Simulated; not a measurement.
Here is a calculation.

The input input.yaml:

```yaml
crystal:
  lattice:
    - [0.0, 2.97239522, 2.97239522]
    - [2.97239522, 0.0, 2.97239522]
    - [2.97239522, 2.97239522, 0.0]
  atoms:
    - { symbol: Te, position: [0.501775, 0.503541, 0.501425] }
    - { symbol: Mg, position: [-0.002238, -0.0058, 0.016614] }
kpoints:
  mp_grid: { grid: [8, 8, 8] }
scf:
  occupations: { method: fermi_dirac, width: 0.05 }
hamiltonian:
  xc: pbe
  pseudopotentials: { kind: all_electron, lapw: { basis_error: 0.001 } }
output:
  forces: true
  stress: true
  eigenvalues: true
  populations: true
```

Potentials or basis: all-electron LAPW, scalar-relativistic.

Run with:

```sh
$ dft run input.yaml --threads 1 --pin off --max-ram 3072MiB --backend cpu --events-out ev --progress --plain --runs-dir out
```

Estimate the Loewdin charges.

Te -1.18; Mg +1.36 e.

Predict the pressure.

0.8 GPa.

Predict the band gap on the k mesh.

0.45 eV, indirect (least direct gap 2.20 eV).

Forces in eV/Å, atoms in the order of the input:
```
Te   0.028  0.054 -0.065
Mg  -0.028 -0.054  0.065
```

Caveat: spin-orbit coupling is left out, which moves the levels of the heavy elements. A k mesh can miss the band edges.

Run time: the PBE single point behind this (2 atoms in its input) needed 45 s of wall time on one thread of Arm Neoverse V2, with a peak memory of 0.53 GiB. The host was shared, and the program was a development build.
